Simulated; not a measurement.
## AlPt: the effect of functional

Crystal: AlPt.

```
CELL_PARAMETERS angstrom
3.13223 0.00000 0.00000
0.00000 3.13223 0.00000
0.00000 0.00000 3.13223
ATOMIC_POSITIONS crystal
Pt 0.50000 0.50000 0.50000
Al 0.00000 0.00000 0.00000
```

Measurements of this composition are mostly on another form, of space group No. 198.

The cell isn't the ideal one: volume scaled by 1.04.

Alike in all runs:

| Property | Result |
| --- | --- |
| Program | unnamed code |
| Task | single point |
| Potentials or basis | all-electron LAPW, scalar-relativistic |
| Cutoff | 222 eV (chosen from the basis error) |
| Basis error allowed | 0.001 eV/atom |
| k mesh | 9 × 9 × 9 |
| Occupations | fermi-dirac, width 0.05 eV |
| Spin | no spin polarisation |

```csv
functional,pressure (GPa)
LDA,-15.6
PBEsol,-11.9
r2SCAN,?
```

What does the run with functional r2SCAN give?

Pressure -11.1 GPa.

Time and hardware: 3 timed runs behind this (inputs of 2 atoms) needed 7.7 to 9.7 s of wall time each, on one thread of AMD EPYC 7R43 (Zen 3). The hosts were shared, so the times are rough. The program was a development build.
